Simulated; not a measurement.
**CuO (Tenorite) under changes of volume**

One of the cells (10.135 Å³/atom); the others are scaled copies at fixed shape and fractional positions:

```
Cu O
1.0
     2.34185   -1.71130    0.00000
     2.34185    1.71130    0.00000
    -0.85003    0.00000    5.05787
Cu O
2 2
Cartesian
  0.7459 -0.8557 2.5289
  1.1709 0.8557 0.0000
  1.7043 0.2793 3.7934
  2.1293 -0.2793 1.2645
```

- Program: an electronic-structure code
- Functional: LDA
- Potentials or basis: all-electron LAPW, scalar-relativistic
- Cutoff: 406 eV (chosen from the basis error)
- Basis error allowed: 0.002 eV/atom
- k mesh: 10 × 10 × 5
- Occupations: fermi-dirac, width 0.05 eV
- Spin: no spin polarisation

```csv
volume (Å³/atom),energy over the lowest point (meV/atom),pressure (GPa),largest force (eV/Å)
9.527,?,?,?
9.730,0.00,-2.1,0.335
9.932,5.22,-6.0,0.403
10.135,15.09,-9.5,0.464
10.338,29.04,-12.5,0.521
10.540,46.68,-15.2,0.573
10.743,67.57,-17.7,0.620
```

**Question.** What does the run at 9.527 Å³/atom give?

**Answer.** Energy over the lowest point 0.01 meV/atom; pressure 2.3 GPa; largest force 0.261 eV/Å.

Worked out: A Birch-Murnaghan fit of order 3 (a polynomial in V^(-2/3)) to the other rows has its minimum at 9.63 Å³/atom, just outside them, with B0 = V·E''(V) = 207 GPa and B' = 4.5 at fixed shape and positions, which overstates the stiffness. It gives -0.04 meV/atom at 9.527 Å³/atom, against the run's 0.01, and -dE/dV = 2.2 GPa, against 2.3.

Energies are extrapolated to zero smearing.

Caveats: the run has no spin polarisation.

Time and hardware: 7 timed runs behind this (LDA single point; inputs of 4 atoms) took 40 to 44 s of wall time each (median 43 s), on 2 threads of Arm Neoverse V2. Launch command: `dft run input.yaml --threads 2 --pin off --max-ram 8192MiB --backend cpu --events-out ev --progress --plain --runs-dir out`. The hosts were shared with other jobs. The program was a development build.
